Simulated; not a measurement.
# CsH (Fm-3m): further runs

One crystal, CsH, is run at these levels: r2SCAN, PBE; tasks: single point, equation of state, Born charges and dielectric tensor.

All numbers are computed with an electronic-structure code; they aren't measurements. Logs are shortened: lines on timing, memory, paths and dates and some standing lists are left out, and cuts for length are marked.

## 1. Starting point

The structure is cubic, space group Fm-3m (No. 225). The conventional cell has a = 6.376 Å, b = 6.376 Å, c = 6.376 Å, α = 90.00°, β = 90.00°, γ = 90.00°. Around Cs (site symmetry m-3m) lie 6 H at 3.19 Å. H (site symmetry m-3m) has 6 Cs at 3.19 Å as nearest neighbours.

## 2. Single point, r2SCAN, 30.46 Å³/atom (volume scaled by 0.94)

Input file input.yaml:

```yaml
crystal:
  lattice:
    - [0.0, 3.1229205146, 3.1229205146]
    - [3.1229205146, 0.0, 3.1229205146]
    - [3.1229205146, 3.1229205146, 0.0]
  atoms:
    - { symbol: Cs, position: [0.0, 0.0, 0.0] }
    - { symbol: H, position: [0.5, 0.5, 0.5] }
hamiltonian:
  xc: r2scan
  pseudopotentials: { kind: paw }
kpoints:
  mp_grid: { grid: [7, 7, 7] }
scf:
  occupations: { method: fermi_dirac, width: 0.05 }
output:
  forces: true
  stress: true
  eigenvalues: true
  write_density: true
  write_potential: true
  elf: true
  volumetric_format: npy
```

Potentials or basis: built-in PAW.

Command:

```console
dft run input.yaml --threads 2 --pin off --max-ram 5632MiB --backend cpu --events-out ev --progress --plain --runs-dir out
```

The program printed:

```text
Warning: RAYON_NUM_THREADS=2 ignored (pool sized by the plan → 2); use --threads N
Engine: dft, aarch64-unknown-linux-gnu
Pseudopotentials: kind: paw
Pseudopotential: Cs, paw, valence charge 9, recommended cutoff 500 eV (meta_gga), Cs.paw
Pseudopotential: H, paw, valence charge 1, recommended cutoff 500 eV (meta_gga), H.paw
Functional definition: r2SCAN
  parameter k0 = 0.174
  parameter k1 = 0.065
  parameter a1 = 4.9479
  exchange = r2scan_x(k0 = k0, k1 = k1, a1 = a1)
  correlation = r2scan_c
Crystal: 2 atoms, lattice volume = 60.913 Å³
Basis set: ecut = 500 eV, 1471 PW (Γ), exchange–correlation on 144×144×144 points (64 copies of the dense FFT grid, shifted against one another)
Bands: 9, of which v1, the nominal top of the filled ones, is band 5 counted from 1 (4 counted from 0)
Symmetry: 48 space group operations
Space group: Fm-3m (ITA 225), of the structure as read, at distance tolerance 3.9e-5 Å
k-points: 20 of 343
Non-local potential: Cs, projectors of the file, l = 0: 3, l = 1: 2, l = 2: 2, l = 3: 2
Non-local potential: H, projectors of the file, l = 0: 2, l = 1: 1
PAW form: soft (Blöchl's): semilocal exchange-correlation on the pseudo side does not see the compensation charge
PAW frozen core: Cs, regenerated for the run's functional (the file was generated under x = pbe(κ = 0.804, μ = 0.2195149727645171), c = pbe(β = 0.06672455060314922))
PAW one-centre angular grid: Cs, 302 points (default); XC on 160 Gauss nodes
PAW one-centre angular grid: H, 302 points (default); XC on 160 Gauss nodes
Initial density: superposition of atomic densities (neutral atoms: chi_scale 0, normalization atom), corrected by the library's trained network
Initial wavefunctions: pseudopotential atomic-orbital guess
Functional: x = r2scan, c = r2scan; τ floored in thin density (d = 2e-4 eV/Å³)
SCF iter   1: F=—  HF=-5702.377134 eV  |F-HF|=—  |Δ(HF+E_count)|=         —  Δρ=3.59e-3  dr2=1.14e-2  dr2_τ=8.46e-4  ethr=1.77e-3  ⟨swp⟩=6.3  Hψ=1572  notcnv=0
preconditioner: auto → none  [insulator: Δε(μ)=2.935 eV  Ē_g=12.168 eV  σ=0.050 eV  W_gap=1.00  n_scr=14 (ndim 8)  ℏωp=13.5 eV  f_vac=0.013  D(μ)=0.00/eV (n_scr^D=0)  ε∞_Penn≈2.2]
SCF iter   2: F=—  HF=-5702.382376 eV  |F-HF|=—  |Δ(HF+E_count)|=   5.24e-3  Δρ=9.92e-4  dr2=4.16e-4  dr2_τ=7.91e-5  ethr=1.14e-4  ⟨swp⟩=2.7  Hψ=522  notcnv=0
SCF iter   3: F=—  HF=-5702.382476 eV  |F-HF|=—  |Δ(HF+E_count)|=   9.95e-5  Δρ=3.80e-4  dr2=3.93e-5  dr2_τ=8.53e-6  ethr=4.16e-6  ⟨swp⟩=2.1  Hψ=275  notcnv=0
SCF iter   4: F=—  HF=-5702.382522 eV  |F-HF|=—  |Δ(HF+E_count)|=   4.62e-5  Δρ=4.01e-5  dr2=4.87e-7  dr2_τ=3.58e-8  ethr=3.93e-7  ⟨swp⟩=2.6  Hψ=280  notcnv=0
iter 5 did not close the SCF: its close was put off for the readings that it lacked (scf_convergence_deferred on its scf_iter line)
SCF iter   5: F=-5702.382523 eV  HF=-5702.382523 eV  |F-HF|=4.76e-8  |Δ(HF+E_count)|=   7.56e-7  Δρ=7.00e-6  dr2=1.90e-8  dr2_τ=1.76e-9  ethr=4.87e-9  ⟨swp⟩=2.1  Hψ=268  notcnv=0
SCF iter   6: F=-5702.382523 eV  HF=-5702.382523 eV  |F-HF|=7.47e-9  |Δ(HF+E_count)|=   4.44e-8  Δρ=2.10e-6  dr2=1.30e-9  dr2_τ=3.07e-10  ethr=1.90e-10  ⟨swp⟩=6.3  Hψ=1080  notcnv=0
SCF 1 converged in 6 iterations: F = -5702.382523 eV  dr2 = 1.30e-9
SCF converged after 6 iterations
Free energy (F): -5702.382523 eV
Harris-Foulkes:  -5702.382523 eV  (|F-HF|=7.47e-9)
Internal energy: -5702.382523 eV  (E = F + TS)
E sigma→0 (E₀):  -5702.382523 eV
Fermi energy:    4.892696 eV
--- Per-component energies (eV) ---
  E_band       = -60.812189
  E_kinetic    = 156.080059
  E_local      = -251.103793  (includes V_loc(G=0)·N_el)
  E_nonlocal   = 30.572682
  E_hartree    = 83.822114
  E_xc         = -172.090393
  E_vxc        = -150.845178  (∫ρ·V_xc dr)
  E_paw        = -5093.719344  (= ΣΔE_a)
  E_vpaw       = -20.309207  (= ΣTr[D̂ρ^β])
  E_aug_tail   = -0.000401  (compensation charges beyond the density's cutoff)
  E_vtau       = 7.149709  (kinetic-family band-sum trace: ∫τ·v_τ [+ j·A + Jᵃ·Aᵃ] dr)
  E_ewald      = -455.993327
  E_core_change = 0.049879  (= ΣΔE_core)
  E_smearing   = -0.000000  (= −TS)
  E_closure    = 0.000000  (closes the sum)
  Σ components = -5702.382523   (vs F -5702.382523, Δ=0.00e0)
--- Forces (eV/Å), atoms counted from 1 ---
  atom   1  Cs    -0.00000000     0.00000000    -0.00000000
  atom   2  H      0.00000000    -0.00000000    -0.00000000
  max |Σ_I F_I| component: 2.71e-31 eV/Å
--- Stress (GPa, compression-positive) ---
        0.691260       0.000000      -0.000000
        0.000000       0.691260       0.000000
       -0.000000       0.000000       0.691260
  P = ⅓ Tr σ = 0.6913 GPa (6.913 kbar)
--- Band table (eV; the first three rows and the last of 20) ---
  k-point 0: bands = ["-18.5145", "-4.5452", "-4.5452", "-4.5452", "1.8029", "9.2597", "9.2597", "9.2597", "10.1487"]
  k-point 1: bands = ["-18.4951", "-4.7608", "-4.5661", "-4.5661", "2.1301", "8.5413", "9.4009", "9.4009", "9.8790"]
  k-point 2: bands = ["-18.4511", "-5.1929", "-4.6123", "-4.6123", "2.8460", "7.2353", "9.2054", "9.2054", "10.1756"]
  k-point 19: bands = ["-18.3791", "-5.1733", "-5.1481", "-4.8499", "2.7717", "7.7051", "8.4580", "9.6672", "12.0565"]
```

Run time: 1.9 s. Hardware: 2 threads of Arm Neoverse V2, shared host; peak memory 0.49 GiB.

What came out:

* Free energy: -5702.3825 eV
* Pressure: 0.7 GPa
* Band gap on the k mesh: 2.85 eV, direct

Caveat: odd divisions of the mesh miss points on the zone boundary, where band edges often lie, so the gap on the mesh can be too wide; spin-orbit coupling is left out, which moves the levels of the heavy elements; the PAW data sets come from PBE, with cores solved anew for the run's functional, which leaves a small shift of forces and pressure.

## 3. Single point, r2SCAN, 31.10 Å³/atom (volume scaled by 0.96)

Input file input.yaml:

```yaml
crystal:
  lattice:
    - [0.0, 3.1449136372, 3.1449136372]
    - [3.1449136372, 0.0, 3.1449136372]
    - [3.1449136372, 3.1449136372, 0.0]
  atoms:
    - { symbol: Cs, position: [0.0, 0.0, 0.0] }
    - { symbol: H, position: [0.5, 0.5, 0.5] }
hamiltonian:
  xc: r2scan
  pseudopotentials: { kind: paw }
kpoints:
  mp_grid: { grid: [7, 7, 7] }
scf:
  occupations: { method: fermi_dirac, width: 0.05 }
output:
  forces: true
  stress: true
  eigenvalues: true
```

Potentials or basis: built-in PAW.

Command:

```console
dft run input.yaml --threads 2 --pin off --max-ram 5632MiB --backend cpu --events-out ev --progress --plain --runs-dir out
```

Wall time 1.7 s (2 threads of Arm Neoverse V2, shared host); peak memory 0.49 GiB.

The run converged. Its results:

```
Free energy            : -5702.3871 eV
Pressure               : 0.4 GPa
Band gap on the k mesh : 2.87 eV, direct
```

Caveat: odd divisions of the mesh miss points on the zone boundary, where band edges often lie, so the gap on the mesh can be too wide; spin-orbit coupling is left out, which moves the levels of the heavy elements; the PAW data sets come from PBE, with cores solved anew for the run's functional, which leaves a small shift of forces and pressure.

## 4. Single point, r2SCAN, 31.75 Å³/atom (volume scaled by 0.98)

Changes to input.yaml since step 3:

```diff
@@ -2,5 +2,5 @@
   lattice:
-    - [0.0, 3.1449136372, 3.1449136372]
-    - [3.1449136372, 0.0, 3.1449136372]
-    - [3.1449136372, 3.1449136372, 0.0]
+    - [0.0, 3.1666033822, 3.1666033822]
+    - [3.1666033822, 0.0, 3.1666033822]
+    - [3.1666033822, 3.1666033822, 0.0]
   atoms:
@@ -19 +19,5 @@
   eigenvalues: true
+  write_density: true
+  write_potential: true
+  elf: true
+  volumetric_format: npy
```

Command:

```console
dft run input.yaml --threads 2 --pin off --max-ram 5632MiB --backend cpu --events-out ev --progress --plain --runs-dir out
```

Run time: 2 s. Hardware: 2 threads of Arm Neoverse V2, shared host; peak memory 0.5 GiB.

Results (log left out):

```yaml
Free_energy: -5702.3898 eV
Pressure: 0.2 GPa
Band_gap_on_the_k_mesh: 2.89 eV, direct
```

Caveat: odd divisions of the mesh miss points on the zone boundary, where band edges often lie, so the gap on the mesh can be too wide; spin-orbit coupling is left out, which moves the levels of the heavy elements; the PAW data sets come from PBE, with cores solved anew for the run's functional, which leaves a small shift of forces and pressure.

## 5. Single point, r2SCAN, 32.40 Å³/atom

Input file input.yaml:

```yaml
crystal:
  lattice:
    - [0.0, 3.188, 3.188]
    - [3.188, 0.0, 3.188]
    - [3.188, 3.188, 0.0]
  atoms:
    - { symbol: Cs, position: [0.0, 0.0, 0.0] }
    - { symbol: H, position: [0.5, 0.5, 0.5] }
hamiltonian:
  xc: r2scan
  pseudopotentials: { kind: paw }
kpoints:
  mp_grid: { grid: [7, 7, 7] }
scf:
  occupations: { method: fermi_dirac, width: 0.05 }
output:
  forces: true
  stress: true
  eigenvalues: true
```

Command:

```console
dft run input.yaml --threads 2 --pin off --max-ram 5632MiB --backend cpu --events-out ev --progress --plain --runs-dir out
```

Run time: 1.7 s. Hardware: 2 threads of Arm Neoverse V2, shared host; peak memory 0.49 GiB.

The run converged. Its results:

```yaml
Free_energy: -5702.3907 eV
Pressure: 0.0 GPa
Band_gap_on_the_k_mesh: 2.91 eV, direct
```

Caveat: odd divisions of the mesh miss points on the zone boundary, where band edges often lie, so the gap on the mesh can be too wide; spin-orbit coupling is left out, which moves the levels of the heavy elements; the PAW data sets come from PBE, with cores solved anew for the run's functional, which leaves a small shift of forces and pressure.

## 6. Single point, r2SCAN, 33.05 Å³/atom (volume scaled by 1.02)

Changes to input.yaml since step 5:

```diff
@@ -2,5 +2,5 @@
   lattice:
-    - [0.0, 3.188, 3.188]
-    - [3.188, 0.0, 3.188]
-    - [3.188, 3.188, 0.0]
+    - [0.0, 3.2091131981, 3.2091131981]
+    - [3.2091131981, 0.0, 3.2091131981]
+    - [3.2091131981, 3.2091131981, 0.0]
   atoms:
```

Potentials or basis: built-in PAW.

Command:

```console
dft run input.yaml --threads 2 --pin off --max-ram 5632MiB --backend cpu --events-out ev --progress --plain --runs-dir out
```

Wall time 1.7 s (2 threads of Arm Neoverse V2, shared host); peak memory 0.49 GiB.

The run converged. Its results:

```
Free energy            : -5702.3900 eV
Pressure               : -0.2 GPa
Band gap on the k mesh : 2.93 eV, direct
```

Caveat: odd divisions of the mesh miss points on the zone boundary, where band edges often lie, so the gap on the mesh can be too wide; spin-orbit coupling is left out, which moves the levels of the heavy elements; the PAW data sets come from PBE, with cores solved anew for the run's functional, which leaves a small shift of forces and pressure.

## 7. Single point, r2SCAN, 33.70 Å³/atom (volume scaled by 1.04)

Changes to input.yaml since step 6:

```diff
@@ -2,5 +2,5 @@
   lattice:
-    - [0.0, 3.2091131981, 3.2091131981]
-    - [3.2091131981, 0.0, 3.2091131981]
-    - [3.2091131981, 3.2091131981, 0.0]
+    - [0.0, 3.2299521794, 3.2299521794]
+    - [3.2299521794, 0.0, 3.2299521794]
+    - [3.2299521794, 3.2299521794, 0.0]
   atoms:
```

Command:

```console
dft run input.yaml --threads 2 --pin off --max-ram 5632MiB --backend cpu --events-out ev --progress --plain --runs-dir out
```

It took 1.7 s on 2 threads of Arm Neoverse V2, shared host; peak memory 0.49 GiB.

It converged, with:

```yaml
Free_energy: -5702.3880 eV
Pressure: -0.3 GPa
Band_gap_on_the_k_mesh: 2.94 eV, direct
```

Caveat: odd divisions of the mesh miss points on the zone boundary, where band edges often lie, so the gap on the mesh can be too wide; spin-orbit coupling is left out, which moves the levels of the heavy elements; the PAW data sets come from PBE, with cores solved anew for the run's functional, which leaves a small shift of forces and pressure.

## 8. Single point, r2SCAN, 34.34 Å³/atom (volume scaled by 1.06)

Changes to input.yaml since step 7:

```diff
@@ -2,5 +2,5 @@
   lattice:
-    - [0.0, 3.2299521794, 3.2299521794]
-    - [3.2299521794, 0.0, 3.2299521794]
-    - [3.2299521794, 3.2299521794, 0.0]
+    - [0.0, 3.2505256779, 3.2505256779]
+    - [3.2505256779, 0.0, 3.2505256779]
+    - [3.2505256779, 3.2505256779, 0.0]
   atoms:
```

Command:

```console
dft run input.yaml --threads 2 --pin off --max-ram 5632MiB --backend cpu --events-out ev --progress --plain --runs-dir out
```

Wall time 1.9 s (2 threads of Arm Neoverse V2, shared host); peak memory 0.49 GiB.

Results (log left out):

```
Free energy            : -5702.3846 eV
Pressure               : -0.5 GPa
Band gap on the k mesh : 2.96 eV, direct
```

Caveat: odd divisions of the mesh miss points on the zone boundary, where band edges often lie, so the gap on the mesh can be too wide; spin-orbit coupling is left out, which moves the levels of the heavy elements; the PAW data sets come from PBE, with cores solved anew for the run's functional, which leaves a small shift of forces and pressure.

## 9. Equation of state, r2SCAN

Potentials or basis: built-in PAW.

This step only gathers the single runs of the series.

Results:

```yaml
Equilibrium_volume: 32.45 Å³/atom
Bulk_modulus: 9.7 GPa
Pressure_derivative_of_the_bulk_modulus: 3.8
```

Energy against volume, from the lowest point:
```
volume (Å³/atom)  energy (meV/atom)
          30.457               4.09
          31.105               1.80
          31.753               0.47
          32.401               0.00
          33.049               0.32
          33.697               1.36
          34.345               3.05
```

Caveat: the PAW data sets were made with another functional, which shifts forces and pressure a little.

(Part 1 of 2 ends here.)
